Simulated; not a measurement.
## Relaxing YSe

All numbers below come from DFT r2SCAN, scalar-relativistic, plane waves, PAW. Run with 500 eV cutoff, 12×12×12 k-mesh, Gaussian smearing of 0.10 eV, no spin polarisation.

What was changed: relaxed at 5 GPa.

A cell with an odd number of electrons and no spin polarisation is a metal by construction and may be lower with spin.

Other phases may be more stable at this pressure.

Command:

```bash
dft run input.yaml --threads 1 --pin off --max-ram 2560MiB --backend cpu --events-out ev --progress --plain --runs-dir out
```

Input:

```yaml
crystal:
  lattice:
    - [0.0, 2.8276868941, 2.8276868941]
    - [2.8276868941, 0.0, 2.8276868941]
    - [2.8276868941, 2.8276868941, 0.0]
  atoms:
    - { symbol: "Y", position: [0.0, 0.0, 0.0] }
    - { symbol: Se, position: [0.5, 0.5, 0.5] }
basis:
  ecutwfc: 500
kpoints:
  mp_grid: { grid: [12, 12, 12] }
hamiltonian:
  xc: r2scan
scf:
  occupations: { method: gaussian, width: 0.1 }
output:
  forces: true
  stress: true
  eigenvalues: true
relax:
  adjacent_minimum: "off"
  f_tol: 0.008
  max_steps: 50
  cell: { stress_tol: 0.08, p_target: 5.0 }
```

F is the free energy. Steps run on the plane waves of an earlier cell, but the last one, and at times one on the way, on a freshly chosen basis, so a repeated geometry can differ a little in energy. The relaxation lowers the enthalpy F + PV at the target pressure, so F itself can rise.

Steps:

```csv
step,F − F(1) (eV),largest force component (eV/Å),V (Å³/atom),P (GPa)
1,0.0000,0.000,22.610,5.15
2,-0.0056,0.000,22.700,4.73
3,-0.0021,0.000,22.643,5.00
4,-0.0021,0.000,22.643,5.00
```

Relaxed structure:

```yaml
crystal:
  lattice:
    - [0.00000, 2.82906, 2.82906]
    - [2.82906, 0.00000, 2.82906]
    - [2.82906, 2.82906, 0.00000]
  atoms:
    - { symbol: Y, position: [0.00000, 0.00000, 0.00000] }
    - { symbol: Se, position: [0.50000, 0.50000, 0.50000] }
```

Symmetry: Fm-3m, No. 225, cubic system. The conventional cell has a = 5.658 Å, b = 5.658 Å, c = 5.658 Å, α = 90.00°, β = 90.00°, γ = 90.00°. Y (site symmetry m-3m) has 6 Se at 2.83 Å as nearest neighbours. Se (site symmetry m-3m) has 6 Y at 2.83 Å as nearest neighbours.

The run converged. It took 29 s on 1 thread of Oxide Virtual Turin-like Processor (Zen 5), on a shared host, peak memory 0.55 GiB.